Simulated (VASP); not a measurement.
# Ti2O: single point with PBE

Ti2O, a slab with vacuum:

```
Ti O
1.0
     2.97886    0.00000    0.00000
    -1.48943    2.57977    0.00000
     0.00000    0.00000   22.82940
Ti O
4 2
Direct
  0.33333 0.66667 0.17521
  0.66667 0.33333 0.28729
  0.33333 0.66667 0.38683
  0.66667 0.33333 0.49626
  0.00000 0.00000 0.23125
  0.00000 0.00000 0.44082
```

The cell isn't the ideal one: the clean substrate in the cell of the map.

```yaml
Program: VASP 6.6.1
Task: single point
Functional: PBE
Potentials_or_basis: VASP PAW PBE potentials, release 64 (Ti_sv, O)
Cutoff: 520 eV
k_mesh: 9 × 9 × 1
Occupations: gaussian, width 0.1 eV
Spin: no spin polarisation
Dipole_correction: yes
Further_INCAR_settings: ALGO = Normal; EDIFF = 1e-06; NBANDS = 39
```

| Property | Result |
| --- | --- |
| Largest force | 0.317 eV/Å |
| Band gap on the k mesh | none (metal or under the smearing width) |

Forces in eV/Å, atoms in the order of the input:
```
Ti   0.000  0.000  0.120
Ti   0.000  0.000 -0.317
Ti   0.000  0.000 -0.055
Ti   0.000  0.000  0.040
O    0.000  0.000  0.196
O    0.000  0.000  0.014
```

Levels at points of the mesh, in eV from the Fermi level:
```
           k point  band 27  band 28  band 29  band 30  band 31  band 32  band 33  band 34
(0.00, 0.00, 0.00)    -1.09    -0.53    -0.14     0.23     0.23     0.26     0.49     0.49
```

Wall time 2.3 min on 1 thread of AMD EPYC 9R45 96-Core Processor (Zen 5), with other jobs on the host, peak memory 0.3 GiB.

Caveat: semilocal functionals often make such compounds metallic where correlation or magnetic order opens a gap, which also shifts bond lengths.
